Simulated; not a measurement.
# Te2Pd (Merenskyite) (P-3m1): settings compared

The runs below take Te2Pd (Merenskyite) through relaxation of cell and atoms, single point, with RPBE+D4, PBE.

Program: an electronic-structure code. These are calculated values, not measurements. Logs are shortened: lines on timing, memory, paths and dates and some standing lists are left out, and cuts for length are marked.

## Step 1: Starting point

Symmetry: P-3m1, No. 164, trigonal system. The conventional cell has a = 4.037 Å, b = 4.037 Å, c = 5.126 Å, α = 90.00°, β = 90.00°, γ = 120.00°. Around Te (site symmetry 3m) lie 3 Pd at 2.66 Å. Pd (site symmetry -3m) is surrounded by 6 Te at 2.66 Å.

## Step 2: Relaxation of cell and atoms, RPBE+D4

Contents of input.yaml:

```yaml
crystal:
  lattice:
    - [4.0365, 0.0, 0.0]
    - [-2.01825, 3.4957115424, 0.0]
    - [0.0, 0.0, 5.1262]
  atoms:
    - { symbol: Te, position: [0.6666666667, 0.3333333333, 0.75] }
    - { symbol: Te, position: [0.3333333333, 0.6666666667, 0.25] }
    - { symbol: Pd, position: [0.0, 0.0, 0.0] }
hamiltonian:
  xc: rpbe
  pseudopotentials: { kind: paw }
  dispersion: d4
kpoints:
  mp_grid: { grid: [8, 8, 5] }
scf:
  occupations: { method: fermi_dirac, width: 0.05 }
output:
  forces: true
  stress: true
relax:
  f_tol: 0.01
  max_steps: 40
  cell: { stress_tol: 0.05 }
```

Potentials or basis: built-in PAW.

Run with:

```bash
dft run input.yaml --threads 2 --pin off --max-ram 5120MiB --backend cpu --events-out ev --progress --plain --runs-dir out
```

The log of the run:

```text
Warning: RAYON_NUM_THREADS=2 ignored (pool sized by the plan → 2); use --threads N
Engine: dft, aarch64-unknown-linux-gnu
Pseudopotentials: kind: paw
Pseudopotential: Te, paw, valence charge 16, recommended cutoff 420 eV (normal), Te.paw
Pseudopotential: Pd, paw, valence charge 18, recommended cutoff 420 eV (normal), Pd.paw
Functional definition: RPBE
  parameter kappa = 0.804
  parameter beta = 0.06672455060314922
  exchange = rpbe_x(kappa = kappa, mu = beta*pi^2/3)
  correlation = pbe_c(beta = beta)
Crystal: 3 atoms, lattice volume = 72.333 Å³
Basis set: ecut = 420 eV, 1409 PW (Γ), exchange–correlation on 54×54×72 points (8 copies of the dense FFT grid, shifted against one another)
Bands: 30, of which v1, the nominal top of the filled ones, is band 25 counted from 1 (24 counted from 0)
Symmetry: 12 space group operations
Space group: P-3m1 (ITA 164), of the structure as read, at distance tolerance 4.2e-5 Å
k-points: 40 of 320
Non-local potential: Te, projectors of the file, l = 0: 2, l = 1: 2, l = 2: 2, l = 3: 2
Non-local potential: Pd, projectors of the file, l = 0: 2, l = 1: 2, l = 2: 2, l = 3: 1
PAW form: soft (Blöchl's): semilocal exchange-correlation on the pseudo side does not see the compensation charge
PAW frozen core: Te, regenerated for the run's functional, and the local potential with it (the file was generated under x = pbe(κ = 0.804, μ = 0.2195149727645171), c = pbe(β = 0.06672455060314922))
PAW frozen core: Pd, regenerated for the run's functional, and the local potential with it (the file was generated under x = pbe(κ = 0.804, μ = 0.2195149727645171), c = pbe(β = 0.06672455060314922))
PAW one-centre angular grid: Te, 590 points (default); XC on 64 Gauss nodes
PAW one-centre angular grid: Pd, 590 points (default); XC on 64 Gauss nodes
Initial density: superposition of atomic densities (neutral atoms: chi_scale 0, normalization atom), corrected by the library's trained network
Initial wavefunctions: pseudopotential atomic-orbital guess
Functional: x = rpbe, c = pbe(β = 0.06672455060314922)
SCF iter   1: F=—  HF=-20961.982024 eV  |F-HF|=—  |Δ(HF+E_count)|=         —  Δρ=1.78e-3  dr2=1.15e-3  ethr=1.77e-3  ⟨swp⟩=6.6  Hψ=5283  notcnv=0
preconditioner: auto → LDOS  [metal: Δε(μ)=0.046 eV  Ē_g=9.007 eV  σ=0.050 eV  W_gap=0.22  n_scr=22 (ndim 8)  ℏωp=20.5 eV  f_vac=0.014  D(μ)=1.95/eV (n_scr^D=20)  β→1.0]
SCF iter   2: F=—  HF=-20961.983924 eV  |F-HF|=—  |Δ(HF+E_count)|=   1.90e-3  Δρ=6.97e-4  dr2=3.48e-4  ethr=2.29e-6  ⟨swp⟩=3.0  Hψ=2698  notcnv=0  defer=2
SCF iter   3: F=—  HF=-20961.983827 eV  |F-HF|=—  |Δ(HF+E_count)|=   9.61e-5  Δρ=2.52e-4  dr2=5.35e-5  ethr=6.96e-7  ⟨swp⟩=2.0  Hψ=2116  notcnv=0  defer=3
SCF iter   4: F=—  HF=-20961.983835 eV  |F-HF|=—  |Δ(HF+E_count)|=   7.81e-6  Δρ=8.45e-5  dr2=3.68e-6  ethr=1.07e-7  ⟨swp⟩=2.0  Hψ=2036  notcnv=0  defer=3
SCF iter   5: F=—  HF=-20961.983837 eV  |F-HF|=—  |Δ(HF+E_count)|=   1.24e-6  Δρ=1.79e-5  dr2=2.76e-7  ethr=7.36e-9  ⟨swp⟩=2.0  Hψ=2036  notcnv=0  defer=3
SCF iter   6: F=-20961.983837 eV  HF=-20961.983837 eV  |F-HF|=1.32e-8  |Δ(HF+E_count)|=   3.45e-7  Δρ=5.59e-6  dr2=2.32e-8  ethr=2.00e-10  ⟨swp⟩=5.0  Hψ=4163  notcnv=0
SCF 1 converged in 6 iterations: F = -20961.983837 eV  dr2 = 2.32e-8
relax step   1: F+E_penalty+E_count = -20961.98383691 eV  Δ(F+E_penalty+E_count) = +0.000e0 eV  max|allowed force component| = 1.086e0 eV/Å  Δτ_max = 0.0000 Å  P = +2.296 GPa  Ω = 72.333 Å³  (6 SCF iters, dr2 threshold 1.00e-7 eV, accepted)
Crystal: 3 atoms, lattice volume = 71.670 Å³
Basis set: ecut = 420 eV, 1397 PW (Γ), exchange–correlation on 54×54×72 points (8 copies of the dense FFT grid, shifted against one another)
Initial density: handed on by an earlier stage of this run
Initial wavefunctions: those handed on with the density
iter 1 solved again at ethr=1.62e-4 eV; its pass at ethr=3.10e-3 eV (dr2=8.10e-2 eV) is discarded
SCF iter   1: F=—  HF=-20962.073116 eV  |F-HF|=—  |Δ(HF+E_count)|=         —  Δρ=1.16e-2  dr2=8.36e-2  ethr=1.62e-4  ⟨swp⟩=1.4  Hψ=6424  notcnv=0
preconditioner: auto → Kerker (q_TF=auto, 2.569 Å⁻¹)  [metal: Δε(μ)=0.066 eV  Ē_g=8.753 eV  σ=0.050 eV  W_gap=0.31  n_scr=22 (ndim 8)  ℏωp=20.6 eV  f_vac=0.003  D(μ)=1.58/eV (n_scr^D=8)]
SCF iter   2: F=—  HF=-20962.067427 eV  |F-HF|=—  |Δ(HF+E_count)|=   5.69e-3  Δρ=5.65e-3  dr2=1.76e-2  ethr=1.62e-4  ⟨swp⟩=2.0  Hψ=1333  notcnv=0
SCF iter   3: F=—  HF=-20962.068402 eV  |F-HF|=—  |Δ(HF+E_count)|=   9.75e-4  Δρ=1.20e-3  dr2=8.42e-4  ethr=3.52e-5  ⟨swp⟩=2.1  Hψ=1422  notcnv=0
SCF iter   4: F=—  HF=-20962.068687 eV  |F-HF|=—  |Δ(HF+E_count)|=   2.85e-4  Δρ=2.43e-4  dr2=6.77e-5  ethr=1.68e-6  ⟨swp⟩=2.0  Hψ=1631  notcnv=0
SCF iter   5: F=—  HF=-20962.068725 eV  |F-HF|=—  |Δ(HF+E_count)|=   3.77e-5  Δρ=8.40e-5  dr2=8.65e-6  ethr=1.35e-7  ⟨swp⟩=2.0  Hψ=1618  notcnv=0
SCF iter   6: F=—  HF=-20962.068732 eV  |F-HF|=—  |Δ(HF+E_count)|=   6.52e-6  Δρ=3.00e-5  dr2=1.17e-6  ethr=1.73e-8  ⟨swp⟩=2.0  Hψ=1641  notcnv=0
SCF iter   7: F=-20962.068732 eV  HF=-20962.068732 eV  |F-HF|=4.73e-8  |Δ(HF+E_count)|=   4.98e-7  Δρ=1.04e-5  dr2=1.76e-7  ethr=6.00e-10  ⟨swp⟩=5.0  Hψ=4135  notcnv=0
SCF 2 converged in 7 iterations: F = -20962.068732 eV  dr2 = 1.76e-7
relax step   2: F+E_penalty+E_count = -20962.06873195 eV  Δ(F+E_penalty+E_count) = -8.490e-2 eV  max|allowed force component| = 6.199e-1 eV/Å  Δτ_max = 0.1947 Å  P = -2.761 GPa  Ω = 71.670 Å³  energy of the carried Pulay correction = +1.766e-4 eV  (7 SCF iters, dr2 threshold 3.00e-7 eV, accepted)
Crystal: 3 atoms, lattice volume = 70.900 Å³
iter 1 solved again at ethr=5.59e-5 eV; its pass at ethr=3.10e-3 eV (dr2=2.80e-2 eV) is discarded
SCF iter   1: F=—  HF=-20962.120654 eV  |F-HF|=—  |Δ(HF+E_count)|=         —  Δρ=5.70e-3  dr2=2.90e-2  ethr=5.59e-5  ⟨swp⟩=1.1  Hψ=6118  notcnv=0
preconditioner: auto → Kerker (q_TF=auto, 2.574 Å⁻¹)  [metal: Δε(μ)=0.006 eV  Ē_g=8.860 eV  σ=0.050 eV  W_gap=0.03  n_scr=22 (ndim 8)  ℏωp=20.7 eV  f_vac=0.006  D(μ)=1.88/eV (n_scr^D=8)]
SCF iter   2: F=—  HF=-20962.117721 eV  |F-HF|=—  |Δ(HF+E_count)|=   2.93e-3  Δρ=2.56e-3  dr2=6.38e-3  ethr=5.59e-5  ⟨swp⟩=1.1  Hψ=1203  notcnv=0
SCF iter   3: F=—  HF=-20962.117158 eV  |F-HF|=—  |Δ(HF+E_count)|=   5.63e-4  Δρ=5.42e-4  dr2=3.06e-4  ethr=1.28e-5  ⟨swp⟩=1.7  Hψ=1268  notcnv=0
SCF iter   4: F=—  HF=-20962.117164 eV  |F-HF|=—  |Δ(HF+E_count)|=   5.83e-6  Δρ=1.03e-4  dr2=1.20e-5  ethr=6.11e-7  ⟨swp⟩=2.0  Hψ=1547  notcnv=0
SCF iter   5: F=—  HF=-20962.117178 eV  |F-HF|=—  |Δ(HF+E_count)|=   1.38e-5  Δρ=3.53e-5  dr2=2.04e-6  ethr=2.40e-8  ⟨swp⟩=2.0  Hψ=1637  notcnv=0
SCF iter   6: F=-20962.117179 eV  HF=-20962.117179 eV  |F-HF|=8.18e-9  |Δ(HF+E_count)|=   7.41e-7  Δρ=1.23e-5  dr2=1.82e-7  ethr=6.00e-10  ⟨swp⟩=3.1  Hψ=4388  notcnv=0
SCF 3 converged in 6 iterations: F = -20962.117179 eV  dr2 = 1.82e-7
relax step   3: F+E_penalty+E_count = -20962.11717880 eV  Δ(F+E_penalty+E_count) = -4.845e-2 eV  max|allowed force component| = 3.449e-2 eV/Å  Δτ_max = 0.0607 Å  P = -0.653 GPa  Ω = 70.900 Å³  energy of the carried Pulay correction = +3.841e-4 eV  (6 SCF iters, dr2 threshold 3.00e-7 eV, accepted)
Crystal: 3 atoms, lattice volume = 70.173 Å³
Basis set: ecut = 420 eV, 1385 PW (Γ), exchange–correlation on 54×54×72 points (8 copies of the dense FFT grid, shifted against one another)
iter 1 solved again at ethr=3.70e-6 eV; its pass at ethr=3.10e-3 eV (dr2=1.85e-3 eV) is discarded
SCF iter   1: F=—  HF=-20962.118940 eV  |F-HF|=—  |Δ(HF+E_count)|=         —  Δρ=1.15e-3  dr2=1.81e-3  ethr=3.70e-6  ⟨swp⟩=2.1  Hψ=6577  notcnv=0
preconditioner: auto → Kerker (q_TF=auto, 2.578 Å⁻¹)  [metal: Δε(μ)=0.036 eV  Ē_g=8.925 eV  σ=0.050 eV  W_gap=0.18  n_scr=22 (ndim 8)  ℏωp=20.8 eV  f_vac=0.006  D(μ)=1.73/eV (n_scr^D=8)]
SCF iter   2: F=—  HF=-20962.118762 eV  |F-HF|=—  |Δ(HF+E_count)|=   1.79e-4  Δρ=5.78e-4  dr2=5.35e-4  ethr=3.62e-6  ⟨swp⟩=1.0  Hψ=1200  notcnv=0
SCF iter   3: F=—  HF=-20962.118688 eV  |F-HF|=—  |Δ(HF+E_count)|=   7.35e-5  Δρ=1.30e-4  dr2=3.53e-5  ethr=1.07e-6  ⟨swp⟩=1.8  Hψ=1273  notcnv=0
SCF iter   4: F=—  HF=-20962.118693 eV  |F-HF|=—  |Δ(HF+E_count)|=   4.58e-6  Δρ=3.64e-5  dr2=1.51e-6  ethr=7.06e-8  ⟨swp⟩=2.0  Hψ=1473  notcnv=0
iter 5 did not close the SCF: its close was put off for the readings that it lacked (scf_convergence_deferred on its scf_iter line)
SCF iter   5: F=-20962.118693 eV  HF=-20962.118693 eV  |F-HF|=4.94e-8  |Δ(HF+E_count)|=   8.77e-8  Δρ=1.18e-5  dr2=2.13e-7  ethr=3.03e-9  ⟨swp⟩=2.0  Hψ=1607  notcnv=0
SCF iter   6: F=-20962.118693 eV  HF=-20962.118693 eV  |F-HF|=1.10e-8  |Δ(HF+E_count)|=   4.48e-8  Δρ=4.59e-6  dr2=2.53e-8  ethr=4.26e-10  ⟨swp⟩=3.0  Hψ=4307  notcnv=0
SCF 4 converged in 6 iterations: F = -20962.118693 eV  dr2 = 2.53e-8
relax step   4: F+E_penalty+E_count = -20962.11869276 eV  Δ(F+E_penalty+E_count) = -1.514e-3 eV  max|allowed force component| = 8.736e-3 eV/Å  Δτ_max = 0.0010 Å  P = +0.225 GPa  Ω = 70.173 Å³  energy of the carried Pulay correction = +5.818e-4 eV  (6 SCF iters, dr2 threshold 3.00e-7 eV, accepted)
Crystal: 3 atoms, lattice volume = 70.337 Å³
iter 1 solved again at ethr=1.60e-7 eV; its pass at ethr=3.10e-3 eV (dr2=8.00e-5 eV) is discarded
SCF iter   1: F=—  HF=-20962.118779 eV  |F-HF|=—  |Δ(HF+E_count)|=         —  Δρ=2.81e-4  dr2=1.05e-4  ethr=1.60e-7  ⟨swp⟩=2.0  Hψ=5775  notcnv=0
preconditioner: auto → Kerker (q_TF=auto, 2.577 Å⁻¹)  [metal: Δε(μ)=0.045 eV  Ē_g=8.922 eV  σ=0.050 eV  W_gap=0.22  n_scr=22 (ndim 8)  ℏωp=20.8 eV  f_vac=0.006  D(μ)=1.72/eV (n_scr^D=8)]
SCF iter   2: F=—  HF=-20962.118776 eV  |F-HF|=—  |Δ(HF+E_count)|=   2.67e-6  Δρ=1.35e-4  dr2=2.83e-5  ethr=1.60e-7  ⟨swp⟩=1.0  Hψ=1200  notcnv=0
SCF iter   3: F=—  HF=-20962.118772 eV  |F-HF|=—  |Δ(HF+E_count)|=   4.04e-6  Δρ=3.29e-5  dr2=1.84e-6  ethr=5.66e-8  ⟨swp⟩=1.4  Hψ=1230  notcnv=0
iter 4 did not close the SCF: its close was put off for the readings that it lacked (scf_convergence_deferred on its scf_iter line)
SCF iter   4: F=-20962.118772 eV  HF=-20962.118772 eV  |F-HF|=1.09e-8  |Δ(HF+E_count)|=   2.13e-7  Δρ=8.30e-6  dr2=4.47e-8  ethr=3.68e-9  ⟨swp⟩=2.0  Hψ=1476  notcnv=0
iter 5 did not close the SCF: its close was put off for the readings that it lacked (scf_convergence_deferred on its scf_iter line)
SCF iter   5: F=-20962.118772 eV  HF=-20962.118772 eV  |F-HF|=2.62e-9  |Δ(HF+E_count)|=  1.56e-10  Δρ=2.28e-6  dr2=6.16e-9  ethr=8.93e-11  ⟨swp⟩=2.0  Hψ=1640  notcnv=0
SCF iter   6: F=-20962.118772 eV  HF=-20962.118772 eV  |F-HF|=1.60e-10  |Δ(HF+E_count)|=  9.09e-10  Δρ=7.67e-7  dr2=5.95e-10  ethr=1.23e-11  ⟨swp⟩=2.0  Hψ=3646  notcnv=0
SCF 5 converged in 6 iterations: F = -20962.118772 eV  dr2 = 5.95e-10
relax step   5: F+E_penalty+E_count = -20962.11877197 eV  Δ(F+E_penalty+E_count) = -7.921e-5 eV  max|allowed force component| = 1.311e-3 eV/Å  Δτ_max = 0.0007 Å  P = +0.014 GPa  Ω = 70.337 Å³  energy of the carried Pulay correction = +5.371e-4 eV  (6 SCF iters, dr2 threshold 1.63e-7 eV, accepted)
Initial wavefunctions: pseudopotential atomic-orbital guess (no wavefunctions were taken with the density)
iter 1 solved again at ethr=3.22e-8 eV; its pass at ethr=3.10e-3 eV (dr2=1.61e-5 eV) is discarded
SCF iter   1: F=—  HF=-20962.118209 eV  |F-HF|=—  |Δ(HF+E_count)|=         —  Δρ=5.17e-5  dr2=3.14e-7  ethr=3.22e-8  ⟨swp⟩=4.2  Hψ=8852  notcnv=0
preconditioner: auto → Kerker (q_TF=auto, 2.577 Å⁻¹)  [metal: Δε(μ)=0.044 eV  Ē_g=8.920 eV  σ=0.050 eV  W_gap=0.21  n_scr=22 (ndim 8)  ℏωp=20.8 eV  f_vac=0.006  D(μ)=1.73/eV (n_scr^D=8)]
SCF iter   2: F=—  HF=-20962.118221 eV  |F-HF|=—  |Δ(HF+E_count)|=   1.19e-5  Δρ=2.62e-5  dr2=8.93e-8  ethr=6.28e-10  ⟨swp⟩=2.0  Hψ=2160  notcnv=0
SCF iter   3: F=—  HF=-20962.118221 eV  |F-HF|=—  |Δ(HF+E_count)|=   1.62e-7  Δρ=4.88e-6  dr2=4.65e-9  ethr=1.79e-10  ⟨swp⟩=2.0  Hψ=2159  notcnv=0
SCF iter   4: F=—  HF=-20962.118221 eV  |F-HF|=—  |Δ(HF+E_count)|=   6.83e-9  Δρ=5.74e-7  dr2=1.64e-10  ethr=9.29e-12  ⟨swp⟩=2.0  Hψ=1631  notcnv=0
iter 5 did not close the SCF: its close was put off for the readings that it lacked (scf_convergence_deferred on its scf_iter line)
SCF iter   5: F=-20962.118221 eV  HF=-20962.118221 eV  |F-HF|=3.64e-12  |Δ(HF+E_count)|=  6.55e-11  Δρ=1.32e-7  dr2=2.04e-11  ethr=1.00e-12  ⟨swp⟩=1.2  Hψ=1208  notcnv=0
SCF iter   6: F=-20962.118221 eV  HF=-20962.118221 eV  |F-HF|=0.00e0  |Δ(HF+E_count)|=  3.64e-12  Δρ=5.75e-8  dr2=4.90e-12  ethr=1.00e-12  ⟨swp⟩=5.0  Hψ=5336  notcnv=0
SCF 6 converged in 6 iterations: F = -20962.118221 eV  dr2 = 4.90e-12
relax step   6: F+E_penalty+E_count = -20962.11822082 eV  Δ(F+E_penalty+E_count) = +5.511e-4 eV  max|allowed force component| = 1.271e-3 eV/Å  Δτ_max = 0.0000 Å  P = +0.018 GPa  Ω = 70.337 Å³  stress off target by 3.08e-2 GPa  SCF on the basis re-selected at this cell (its energy is not comparable with the rows above)  (6 SCF iters)
basis re-selected at this cell: Δ(F+E_penalty+E_count) = +5.511e-4 eV, ΔP = +0.004 GPa vs the last step (what re-selecting the basis moved, of the pressure what is left beyond the Pulay correction that the steps carried, after the strain that the cell walked since its last selection, with what the two solves' SCF thresholds leave and, on support functions, any second-order correction that the steps lacked; it is no measure of the basis error at this ecutwfc). This SCF's stress stands 3.08e-2 GPa from its target on what of the cell is left free (relax.cell.stress_tol is 5.00e-2 GPa) and its largest allowed force component is 1.27e-3 eV/Å (relax.f_tol is 1.00e-2 eV/Å): within both
SCF converged after 6 iterations
Free energy (F): -20962.118221 eV
Harris-Foulkes:  -20962.118221 eV  (|F-HF|=0.00e0)
Internal energy: -20962.104445 eV  (E = F + TS)
E sigma→0 (E₀):  -20962.111333 eV
Entropy (-TS):   -0.013776 eV (-4.592 meV/atom)
Fermi energy:    13.691737 eV
--- Per-component energies (eV) ---
  E_band       = -648.023184
  E_kinetic    = 877.144313
  E_local      = -4519.674276  (includes V_loc(G=0)·N_el)
  E_nonlocal   = -406.770324
  E_hartree    = 2455.440825
  E_xc         = -419.255353
  E_vxc        = -421.813107  (∫ρ·V_xc dr)
  E_paw        = -13100.417902  (= ΣΔE_a)
  E_vpaw       = -1087.791379  (= ΣTr[D̂ρ^β])
  E_aug_tail   = -0.000154  (compensation charges beyond the density's cutoff)
  E_ewald      = -5845.234206
  E_disp       = -3.150557  (pairwise vdW)
  E_core_change = -0.186810  (= ΣΔE_core)
  E_smearing   = -0.013776  (= −TS)
  E_closure    = 0.000000  (closes the sum)
  Σ components = -20962.118221   (vs F -20962.118221, Δ=0.00e0)
--- Forces (eV/Å), atoms counted from 1 ---
  atom   1  Te     0.00000000    -0.00000000    -0.00127084
  atom   2  Te    -0.00000000     0.00000000     0.00127084
  atom   3  Pd     0.00000000    -0.00000000     0.00000000
  max |Σ_I F_I| component: 2.17e-19 eV/Å
--- Stress (GPa, compression-positive) ---
        0.030822      -0.000000      -0.000000
       -0.000000       0.030822       0.000000
       -0.000000       0.000000      -0.008349
  P = ⅓ Tr σ = 0.0178 GPa (0.178 kbar)
--- Relaxed structure (5 steps of the walk, 5 accepted, 1 SCFs on fresh bases) ---
  F+E_penalty+E_count = -20962.11822082 eV   max|allowed force component| = 1.271e-3 eV/Å   (the final SCF, on the basis selected at the relaxed cell)
  cell:  # Å, volume = 70.3366 Å³
    - [4.025563277297645, -2.6121299632900306e-33, -7.47431491097036e-18]
    - [-2.0127816386488226, 3.4862400626815013, 3.73715745548517e-18]
    - [-9.492092926169729e-18, -1.690245752864062e-32, 5.011843459388015]
  atoms:
    - { symbol: Te, position: [0.6666666666666665, 0.33333333333333326, 0.7237929660740006] }
    - { symbol: Te, position: [0.33333333333333326, 0.6666666666666665, 0.27620703392599916] }
    - { symbol: Pd, position: [-3.1602428341653793e-34, 1.2970063526221156e-34, 0.0] }
```

It took 12 s on 2 threads of Arm Neoverse V1, shared host; peak memory 0.39 GiB.

Results:

* Free energy: -20962.1182 eV
* Relaxed volume: 23.45 Å³/atom
* Relaxed cell: a = 4.026 Å, b = 4.026 Å, c = 5.012 Å, α = 90.00°, β = 90.00°, γ = 120.00°
* Space group after relaxing (to 0.05 Å): P-3m1 (No. 164)
* Energy gained by relaxing: 44.8 meV/atom
* Ionic steps: 6
* Pressure after relaxing: 0.0 GPa

The path:
```
step  energy change (eV)  largest force (eV/Å)  volume (Å³)
   1              0.0000                1.0864        72.33
   2             -0.0849                0.6199        71.67
   3             -0.1333                0.0345        70.90
   4             -0.1349                0.0087        70.17
   5             -0.1349                0.0013        70.34
   6             -0.1344                0.0013        70.34
```

Final structure:
```yaml
crystal:
  lattice:
    - [4.02556, 0.00000, 0.00000]
    - [-2.01278, 3.48624, 0.00000]
    - [0.00000, 0.00000, 5.01184]
  atoms:
    - { symbol: Te, position: [0.66667, 0.33333, 0.72379] }
    - { symbol: Te, position: [0.33333, 0.66667, 0.27621] }
    - { symbol: Pd, position: [0.00000, 0.00000, 0.00000] }
```

Caveat: the plane-wave basis is chosen anew once the cell has moved, so the energies of steps on either side of that aren't comparable; the PAW data sets come from PBE, with cores solved anew for the run's functional, which leaves a small shift of forces and pressure. The run has no spin-orbit coupling, so splittings on Te are missing.

## Step 3: Single point, PBE

Edit input.yaml of step 2 so:

```diff
@@ -10,7 +10,6 @@
 hamiltonian:
-  xc: rpbe
+  xc: pbe
   pseudopotentials: { kind: paw }
-  dispersion: d4
 kpoints:
-  mp_grid: { grid: [8, 8, 5] }
+  mp_grid: { grid: [13, 13, 9] }
 scf:
@@ -20,5 +19,2 @@
   stress: true
-relax:
-  f_tol: 0.01
-  max_steps: 40
-  cell: { stress_tol: 0.05 }
+  eigenvalues: true
```

Potentials or basis: built-in PAW.

Run with:

```bash
dft run input.yaml --threads 2 --pin off --max-ram 5120MiB --backend cpu --events-out ev --progress --plain --runs-dir out
```

Run time: 7.7 s. Hardware: 2 threads of Arm Neoverse V1, shared host; peak memory 0.52 GiB.

Results (log left out):

```yaml
Free_energy: -20933.6275 eV
Pressure: 6.8 GPa
Largest_force: 0.954 eV/Å
Band_gap_on_the_k_mesh: none (metal or under the smearing width)
```

Forces on the atoms (eV/Å):
```
Te   0.000  0.000 -0.954
Te   0.000  0.000  0.954
Pd   0.000  0.000  0.000
```

Stress tensor (GPa, compression positive):
```
7.25 0.00 0.00
0.00 7.25 0.00
0.00 0.00 6.04
```

Levels at points of the mesh, in eV from the Fermi level:
```
           k point  band 22  band 23  band 24  band 25  band 26  band 27  band 28  band 29
(0.00, 0.00, 0.00)    -2.43    -0.23    -0.23     0.82     0.82     1.75     2.98     5.23
```

Caveat: the cell's inner coordinates are idealised or old, which leaves forces on the atoms. The run has no spin-orbit coupling, so splittings on Te are missing.
